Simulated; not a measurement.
# Two inputs for La5TlS8

This input was run with an electronic-structure code:

```yaml
crystal:
  lattice:
    - [-4.4379426852, 4.4379426852, 4.3697807004]
    - [4.4379426852, -4.4379426852, 4.3697807004]
    - [4.4379426852, 4.4379426852, -4.3697807004]
  atoms:
    - { symbol: La, position: [0.36764132, 0.25356507, 0.38154094] }
    - { symbol: La, position: [0.5, 0.5, 0.0] }
    - { symbol: La, position: [0.74643493, 0.12797587, 0.11407625] }
    - { symbol: La, position: [0.87202413, 0.98610038, 0.61845906] }
    - { symbol: La, position: [0.01389962, 0.63235868, 0.88592375] }
    - { symbol: Tl, position: [0.25, 0.75, 0.5] }
    - { symbol: S, position: [0.12042737, 0.36174541, 0.60944955] }
    - { symbol: S, position: [0.12029474, 0.36040022, 0.08471412] }
    - { symbol: S, position: [0.63959978, 0.7243139, 0.75989452] }
    - { symbol: S, position: [0.2756861, 0.03558062, 0.91528588] }
    - { symbol: S, position: [0.48902218, 0.87957263, 0.24131804] }
    - { symbol: S, position: [0.75229586, 0.51097782, 0.39055045] }
    - { symbol: S, position: [0.63825459, 0.24770414, 0.75868196] }
    - { symbol: S, position: [0.96441938, 0.87970526, 0.24010548] }
kpoints:
  mp_grid: { grid: [1, 1, 1] }
scf:
  occupations: { method: fermi_dirac, width: 0.02 }
  max_iter: 75
hamiltonian:
  xc: pbe
  pseudopotentials: { kind: paw }
output:
  forces: true
  stress: true
  populations: true
  efg:
    quadrupole_moments_barn: { La: 0.206, S: -0.0694 }
    contact_densities: true
```

```sh
dft run input.yaml --threads 1 --pin off --max-ram 2560MiB --backend cpu --events-out ev --progress --plain --runs-dir out
```

It converged. Of its output the block on the nuclei alone is shown, without the SCF iterations, energies, forces and stress (one atom of each set):

```
--- PAW observables at the nuclei: V_zz in 10²¹ V/m², potentials from the cell's mean, atoms counted from 1 ---
  atom   1  La V_zz =   +10.340630   η = 0.4152   by run symmetry: allowed   C_q = +51.5073 MHz
            electrostatic potential = -9874.483492 V   contact ρ = 2247058.567189 e/Å³
  atom   2  La V_zz =    +4.612745   η = 0.0000   by run symmetry: allowed   C_q = +22.9764 MHz
            electrostatic potential = -9874.673478 V   contact ρ = 2247059.404105 e/Å³
  atom   6  Tl V_zz =   +12.903280   η = 0.0000   by run symmetry: allowed
            electrostatic potential = -17133.357485 V   contact ρ = 15284019.891828 e/Å³
  atom   7  S  V_zz =    +1.239559   η = 0.4187   by run symmetry: allowed   C_q = -2.0801 MHz
            electrostatic potential = -1637.873604 V   contact ρ = 19764.863192 e/Å³
  atom   8  S  V_zz =    +3.042344   η = 0.6348   by run symmetry: allowed   C_q = -5.1053 MHz
            electrostatic potential = -1637.839885 V   contact ρ = 19766.442243 e/Å³
```

**Question.** Can these gradients be trusted, and how do they compare with a run on standard settings?

**Answer.** No. Against the standard input the change is `kpoints.mp_grid.grid`: [5, 5, 5] → [1, 1, 1]; `scf.max_iter`: not typed → 75. A site carries the number of its first atom; V_zz in 10²¹ V/m².

| site | atom | V_zz standard | η standard | V_zz here | η here |
| --- | --- | --- | --- | --- | --- |
| La1 | 1 | 8.25 | 0.65 | 10.34 | 0.42 |
| La2 | 2 | 2.45 | 0.00 | 4.61 | 0.00 |
| Tl | 6 | 6.92 | 0.00 | 12.90 | 0.00 |
| S7 | 7 | -1.87 | 0.39 | 1.24 | 0.42 |
| S8 | 8 | -1.79 | 0.59 | 3.04 | 0.63 |

The largest change of V_zz along a kept axis is on Tl, from 6.92 to 12.90. In per cent, |V_zz| changes by +25 to +88 on La, +86 on Tl (all sites that start above 0.5, bar those whose gradient vanishes or changes sign or whose main axis turns by over 40°). Where |V_zz| stays above 0.1 and the axes keep their order, η moves most on La1, from 0.65 to 0.42. On S7, S8 the largest principal value lies along another axis in the second run, so the two V_zz can't be compared directly. At these positions the changed run has forces up to 0.7 eV/Å, so its atoms aren't at their own equilibrium. SCF iterations: 7 and 8. The changed input holds the Γ point alone as its k-mesh, so its numbers aren't properties of the crystal.

On the reference run: Spin–orbit coupling is left out, which by the program's warning shifts gradients at and beside heavy atoms such as Tl by some per cent, and by up to a factor of two.

Time and hardware: of two timed runs behind this (inputs of 14 atoms), the shorter took 6.6 s of wall time and the longer 88 s, on one thread of Arm Neoverse V2. The hosts were shared, and the program was a development build.
